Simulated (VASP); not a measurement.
Crystal: MgAl2C2.

```xyz
5
Lattice="3.3770 0.0000 0.0000 -1.6885 2.9246 0.0000 0.0000 0.0000 5.8170" Properties=species:S:1:pos:R:3 pbc="T T T"
Mg    0.1449    0.1332    0.3482
Al   -0.0362    1.9164    2.1077
Al    1.6523    0.9416    3.5352
C    -0.0362    1.9164    4.1861
C     1.6523    0.9416    1.4568
```

The cell isn't the ideal one: all Mg atoms moved 0.5 Å in one direction.

* Program: VASP 6.6.1
* Task: relaxation of cell and atoms
* Functional: LDA
* Potentials or basis: VASP PAW LDA potentials, release 64 (Mg, Al, C)
* Cutoff: 600 eV
* k mesh: 9 × 9 × 5
* Occupations: gaussian, width 0.05 eV
* Spin: no spin polarisation

At the start: pressure 2.7 GPa; volume 11.49 Å³/atom.

How do energy, volume and symmetry change on relaxing?

Over 18 steps the energy falls by 285.7 meV/atom and the volume is 11.04 Å³/atom (-3.9 %); space group P-3m1 (No. 164, to 0.05 Å).

The path:
```tsv
step	energy change (eV)	largest force (eV/Å)	pressure (GPa)	volume (Å³)
1	0.0000	4.7512	2.65	57.45
2	-1.1661	0.8569	-5.61	59.02
3	-1.1687	0.9311	-5.78	59.10
4	-1.2999	0.9893	2.49	55.66
5	-1.3008	0.9762	1.80	55.90
6	-1.3657	0.4846	0.00	55.90
7	-1.3829	0.4526	-1.32	55.90
8	-1.4099	0.3183	0.20	55.03
9	-1.4101	0.3222	0.36	54.95
10	-1.4206	0.1661	0.33	55.02
11	-1.4225	0.1969	0.35	55.07
12	-1.4257	0.1121	-0.25	55.36
13	-1.4260	0.0807	-0.12	55.29
14	-1.4273	0.0831	-0.03	55.29
15	-1.4273	0.0861	-0.02	55.29
16	-1.4279	0.0227	-0.03	55.27
17	-1.4280	0.0419	-0.04	55.26
18	-1.4283	0.0180	0.00	55.22
```

Final structure:
```yaml
crystal:
  lattice:
    - [3.34702, -0.00014, 0.00056]
    - [-1.67353, 2.89793, 0.00068]
    - [0.00150, 0.00192, 5.69303]
  atoms:
    - { symbol: Mg, position: [0.99905, 0.99922, 0.00000] }
    - { symbol: Al, position: [0.33373, 0.66698, 0.34921] }
    - { symbol: Al, position: [0.66662, 0.33333, 0.65072] }
    - { symbol: C, position: [0.33308, 0.66653, 0.73180] }
    - { symbol: C, position: [0.66752, 0.33394, 0.26826] }
```

Time and hardware: the LDA cell relaxation behind this (5 atoms in its input) took 13 min of wall time on one MPI rank of Intel Xeon Platinum 8488C (Sapphire Rapids). Command: `mpirun -np 1 vasp_std > vasp.out`. The host was shared, so the time is rough.
